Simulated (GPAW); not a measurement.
WS2 (Tungstenite): relaxation of cell and atoms with PBE+D3(BJ)+ATM

Crystal: WS2 (Tungstenite).

```xyz
6
Lattice="3.1800 0.0000 0.0000 -1.5900 2.7540 0.0000 0.0000 0.0000 12.5000" Properties=species:S:1:pos:R:3 pbc="T T T"
W     1.5900    0.9180    9.3750
W     0.0000    1.8360    3.1250
S     1.5900    0.9180    4.6875
S     0.0000    1.8360   10.9375
S     1.5900    0.9180    1.5625
S     0.0000    1.8360    7.8125
```

```
Program             : GPAW 26.7.0
Task                : relaxation of cell and atoms
Functional          : PBE
Dispersion          : D3(BJ)+ATM
Potentials or basis : GPAW PAW data sets (gpaw-data 1.2.1)
Cutoff              : 600 eV
Basis               : pw
k mesh              : 5 × 5 × 2
Occupations         : fermi-dirac, width 0.05 eV
Spin                : no spin polarisation
Maxiter             : 150
Optimizer           : BFGS
Fmax                : 0.02 eV/Å
Max steps           : 60
Convergence         : density=1e-05 forces=0.0001
```

| Item | Value |
| --- | --- |
| Relaxed volume | 17.60 Å³/atom |
| Relaxed cell | a = 3.158 Å, b = 3.158 Å, c = 12.228 Å, α = 90.00°, β = 90.00°, γ = 120.00° |
| Space group after relaxing (to 0.05 Å) | P6_3/mmc (No. 194) |
| Energy gained by relaxing | 3.3 meV/atom |
| Ionic steps | 13 |
| Pressure after relaxing | 0.0 GPa |
| Band gap on the k mesh | 1.00 eV, indirect (least direct gap 2.26 eV) |
| Dispersion energy per atom | -0.401 eV |

The path:
```
step  energy change (eV)  largest force (eV/Å)  pressure (GPa)  volume (Å³)
   1              0.0000                0.1523           -1.04       109.47
   2             -0.0022                0.1161           -1.13       109.38
   3             -0.0100                0.0793           -1.43       108.58
   4             -0.0116                0.0834           -1.20       108.26
   5             -0.0139                0.0224           -0.30       107.47
   6             -0.0142                0.0130           -0.07       107.36
   7             -0.0144                0.0417            0.08       107.29
   8             -0.0150                0.0738            0.24       107.16
   9             -0.0160                0.1129            0.45       106.82
  10             -0.0176                0.1270            0.56       106.22
  11             -0.0189                0.0849            0.40       105.69
  12             -0.0195                0.0247            0.12       105.56
  13             -0.0195                0.0008            0.00       105.62
```

Final structure:
```
W S
1.0
     3.15810    0.00000    0.00000
    -1.57905    2.73499    0.00000
     0.00000    0.00000   12.22830
W S
2 4
Direct
  0.66667 0.33333 0.75000
  0.33333 0.66667 0.25000
  0.66667 0.33333 0.37881
  0.33333 0.66667 0.87881
  0.66667 0.33333 0.12119
  0.33333 0.66667 0.62119
```

Levels at points of the mesh, in eV from the valence-band top:
```
           k point  band 22  band 23  band 24  band 25  band 26  band 27  band 28  band 29  band 30  band 31
(0.00, 0.00, 0.00)    -2.19    -2.19    -1.45    -1.25     0.00     2.26     2.26     2.28     2.28     2.30
(0.00, 0.00, 0.50)    -2.22    -2.22    -2.22    -0.31    -0.31     2.25     2.25     2.25     2.25     2.42
```

It took 7.5 min on 1 thread of Arm Neoverse V1, on a shared host, peak memory 0.32 GiB.

Caveat: the k mesh is coarse (spacing up to 0.46 Å⁻¹), so the values aren't converged; the real-space grid changes only in steps as the cell moves; spin-orbit coupling is left out, which moves the levels of the heavy elements; an odd mesh through Γ misses points on the zone boundary, where band edges often lie.
